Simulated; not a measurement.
**CsCdF3: properties at the relaxed cell**

The task here is to estimate one member of a computed series from the others.

Program: an electronic-structure code. Level of theory: DFT PBEsol, scalar-relativistic, plane waves, PAW. These are calculated values, not measurements.

1 further run of the same task is left out (set aside as unsound or not needed).

### The starting structure

The structure is cubic, space group Pm-3m (No. 221). Conventional cell: a = 4.462 Å, b = 4.462 Å, c = 4.462 Å, α = 90.00°, β = 90.00°, γ = 90.00°. Cs (site symmetry m-3m) has 12 F at 3.16 Å as nearest neighbours. Around Cd (site symmetry m-3m) lie 6 F at 2.23 Å. F (site symmetry 4/mmm) has 2 Cd at 2.23 Å and 4 Cs at 3.16 Å as nearest neighbours.

Coordinates:

```cif
data_structure
_symmetry_space_group_name_H-M 'P 1'
_symmetry_Int_Tables_number 1
_cell_length_a 4.4625
_cell_length_b 4.4625
_cell_length_c 4.4625
_cell_angle_alpha 90.000
_cell_angle_beta 90.000
_cell_angle_gamma 90.000
_cell_volume 88.86
loop_
_atom_site_label
_atom_site_type_symbol
_atom_site_fract_x
_atom_site_fract_y
_atom_site_fract_z
_atom_site_occupancy
Cs1 Cs 0.00000 0.00000 0.00000 1
Cd1 Cd 0.50000 0.50000 0.50000 1
F1 F 0.00000 0.50000 0.50000 1
F2 F 0.50000 0.00000 0.50000 1
F3 F 0.50000 0.50000 0.00000 1
```

It goes back to an entry of the Materials Project.

This cell was relaxed beforehand with the same method: volume 17.77 Å³/atom, gap on the mesh 3.23 eV.

Set-up of the first run:

File input.yaml:

```yaml
crystal:
  lattice:
    - [4.4174013023, 0.0, 0.0]
    - [0.0, 4.4174013023, 0.0]
    - [0.0, 0.0, 4.4174013023]
  atoms:
    - { symbol: Cs, position: [0.0, 0.0, 0.0] }
    - { symbol: Cd, position: [0.5, 0.5, 0.5] }
    - { symbol: F, position: [0.0, 0.5, 0.5] }
    - { symbol: F, position: [0.5, 0.0, 0.5] }
    - { symbol: F, position: [0.5, 0.5, 0.0] }
basis:
  ecutwfc: 420
kpoints:
  mp_grid: { grid: [6, 6, 6] }
hamiltonian:
  xc: pbesol
scf:
  occupations: { method: gaussian, width: 0.02 }
output:
  forces: true
  stress: true
  eigenvalues: true
```

Started as:

```bash
> dft run input.yaml --threads 2 --pin off --max-ram 5120MiB --backend cpu --events-out ev --progress --plain --runs-dir out
```

Steps of the session up to this table: Point at V/V0 = 0.97; Volume × 1.03; The cell scaled to 0.94 of its volume; The cell scaled to 1.06 of its volume; The cell scaled to 0.91 of its volume; The cell scaled to 1.10 of its volume; Volume × 0.88.

One of the session's tables, all rows but one given; the rest of the session is left out.

It belongs to the step «Fit of the equation of state». 

| volume (Å³/atom) | energy above the lowest point (meV/atom) | pressure (GPa) | gap on the mesh (eV) |
| --- | --- | --- | --- |
| 15.640 | 63.7 | 10.93 | 3.45 |
| 16.173 | ? | ? | ? |
| 16.707 | 13.9 | 4.45 | 3.34 |
| 17.240 | 3.2 | 2.00 | 3.28 |
| 17.773 | 0.0 | -0.04 | 3.23 |
| 18.306 | 3.1 | -1.75 | 3.17 |
| 18.839 | 11.3 | -3.17 | 3.11 |
| 19.550 | 28.9 | -4.70 | 3.04 |

Q: Estimate the row for volume (Å³/atom) = 16.173 from the others.

Worked estimate for «energy above the lowest point (meV/atom)». A straight line through the neighbours (15.640, 63.7) and (16.707, 13.9) gives 63.7 + (13.9 − 63.7) × (16.173 − 15.640) / (16.707 − 15.640) = 38.8; a parabola fitted to 3 rows on both sides gives 34.1.

As computed: energy above the lowest point (meV/atom): 33.4; pressure (GPa): 7.39; gap on the mesh (eV): 3.40. In «energy above the lowest point (meV/atom)» the line misses by +5.4 and the parabola by +0.7.

Wall-clock times with 5 atoms in the input, where recorded: PBEsol single point (7 runs), 2.3 to 4.2 s each; PBEsol cell relaxation, 10 s. They ran on 2 threads of Intel Xeon at 2.5 GHz (Skylake/Cascade Lake). Each time covers all that its run computed. The hosts were shared, so the times are rough. The program was a development build.
